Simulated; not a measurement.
Crystal: MnPt.

```xyz
2
Lattice="2.8300 0.0000 0.0000 0.0000 2.8300 0.0000 0.0000 0.0000 3.6600" Properties=species:S:1:pos:R:3 pbc="T T T"
Pt    1.4150    1.4150    1.8300
Mn    0.0000    0.0000    0.0000
```

Base run:

- Program: an electronic-structure code
- Functional: PBEsol
- Potentials or basis: built-in PAW
- Cutoff: 420 eV (not typed: the program's choice for these potentials)
- k mesh: 9 × 9 × 7
- Occupations: fermi-dirac, width 0.05 eV
- Spin: collinear spin, ferromagnetic start
- Starting moments: [0.0, 4.0] μB

Its results: pressure -4.1 GPa; site moments Pt +0.36; Mn +3.70 μB.

Task: The run is repeated on the same cell with these changes: k mesh from 9 × 9 × 7 to 8 × 8 × 6; fixed moment from none to 4 μB. What comes out?

Result: Pressure -6.0 GPa; site moments Pt +0.32; Mn +3.60 μB.

Caveats: the PAW data sets come from PBE, with cores solved anew for the run's functional, which leaves a small shift of forces and pressure; the total moment is fixed, so each spin has its own Fermi level (some runs); the thresholds are loose for stress (some runs).

Run times: of two timed runs behind this (PBEsol single point; inputs of 2 atoms), the shorter took 4.1 s of wall time and the longer 4.8 s, on 2 threads of Arm Neoverse V1. The hosts were shared, and the program was a development build.
